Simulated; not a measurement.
The system is TiNb.

```xyz
2
Lattice="1.6410 -2.3180 0.0000 1.6410 2.3180 0.0000 0.0000 0.0000 4.6459" Properties=species:S:1:pos:R:3 pbc="T T T"
Nb    0.0000    0.0000    0.0000
Ti    1.6410    0.0000    2.3230
```

The cell comes from a database or a generator and needn't be the stable form of this composition.

| Quantity | Value |
| --- | --- |
| Program | unnamed code |
| Task | single point |
| Functional | PBEsol |
| Potentials or basis | all-electron LAPW, scalar-relativistic |
| Cutoff | 227 eV (chosen from the basis error) |
| Basis error allowed | 0.001 eV/atom |
| k mesh | 10 × 10 × 6 |
| Occupations | fermi-dirac, width 0.05 eV |
| Spin | no spin polarisation |

On this cell: pressure -5.8 GPa; largest force under 0.003 eV/Å; band gap on the k mesh none (metal or under the smearing width).

The same run follows on a disturbed copy (atoms moved at random, drawn with an rms of 0.05 Å):

```
Nb Ti
1.0
     1.64100   -2.31805    0.00000
     1.64100    2.31805    0.00000
     0.00000    0.00000    4.64595
Nb Ti
1 1
Direct
  0.01147 0.99875 0.99635
  0.51640 0.50483 0.49720
```

Problem. What changes?

Solution. The energy (extrapolated to zero smearing) moves by +0.3 meV/atom; pressure -5.8 GPa; largest force 0.057 eV/Å; band gap on the k mesh none (metal or under the smearing width).

Forces on the atoms (eV/Å):
```
Nb   0.057  0.001  0.008
Ti  -0.057 -0.001 -0.008
```

Stress tensor (GPa, compression positive):
```
-6.40  0.00  0.00
 0.00 -5.66  0.00
 0.00  0.00 -5.46
```

Of two timed runs behind this (PBEsol single point; inputs of 2 atoms), the shorter took 37 s of wall time and the longer 2.6 min, on one thread of Arm Neoverse V1. Launch command: `dft run input.yaml --threads 1 --pin off --max-ram 3072MiB --backend cpu --events-out ev --progress --plain --runs-dir out`. The hosts were shared with other jobs. The program was a development build.
